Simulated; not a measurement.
# Li3Bi: the cell at several levels of theory

An exercise on one series of results from a longer session: the logs are not shown, and one member is left open.

The runs shown are made with an electronic-structure code. PAW datasets, plane waves, zero pressure. Calculated at 0 K for a non-magnetic cell.

### The structure to begin with

Space group Fm-3m (No. 225), cubic; conventional cell a = 6.691 Å, 18.72 Å³ an atom. Li has 4 Bi at 2.90 Å and 4 Li at 2.90 Å; Li has 8 Li at 2.90 Å; Bi has 8 Li at 2.90 Å.

The structure in full:

```
Li Bi
1.0
     0.00000    3.34550    3.34550
     3.34550    0.00000    3.34550
     3.34550    3.34550    0.00000
Li Bi
3 1
Direct
  0.75000 0.75000 0.75000
  0.50000 0.50000 0.50000
  0.25000 0.25000 0.25000
  0.00000 0.00000 0.00000
```

Set-up of the first run:

input.yaml

```yaml
crystal:
  lattice:
    - [0.0, 3.3454961995, 3.3454961995]
    - [3.3454961995, 0.0, 3.3454961995]
    - [3.3454961995, 3.3454961995, 0.0]
  atoms:
    - { symbol: Li, position: [0.75, 0.75, 0.75] }
    - { symbol: Li, position: [0.5, 0.5, 0.5] }
    - { symbol: Li, position: [0.25, 0.25, 0.25] }
    - { symbol: Bi, position: [0.0, 0.0, 0.0] }
kpoints:
  mp_grid: { grid: [6, 6, 6] }
hamiltonian:
  xc: pbe
scf:
  occupations: { method: fermi_dirac, width: 0.02 }
relax:
  f_tol: 0.005
  cell: {}
```

Started as:

```sh
$ dft run input.yaml --threads 2 --pin off --max-ram 2211MiB --backend cpu --events-out ev --progress --plain --runs-dir out
```

Among the steps run: Relaxation with PBE; Relaxing with r2SCAN; Relaxing with PBEsol; Relaxing with LDA; Relaxation with HSE06.

One table of the session follows, with a row left open; its other results are not shown here.

| level | a (Å) | volume (Å³/atom) |
| --- | --- | --- |
| PBE | ? | ? |
| r2SCAN | 6.701 | 18.809 |
| PBEsol | 6.652 | 18.397 |
| LDA | 6.537 | 17.459 |
| HSE06 | 6.671 | 18.556 |

Estimate the missing values for PBE.

**Answer.** a (Å): 6.723; volume (Å³/atom): 18.990. In the column «a (Å)» it is the highest.

LDA gives the smallest cell and PBE the largest; they differ by 8.8 % in volume, a mean of 2.8 % in length. The meshes differ: PBE 6×6×6, r2SCAN 6×6×6, PBEsol 6×6×6, LDA 6×6×6, HSE06 4×4×4.

Wall times with 4 atoms in the input: PBE relaxation, 2.8 s; LDA relaxation, 3.2 s; PBEsol relaxation, 3.4 s; r2SCAN relaxation, 6.6 s; HSE06 relaxation, 42 s. They ran on 2 threads of Arm Neoverse V1. This isn't a like-for-like benchmark. The hosts were shared, and the program was a development build.
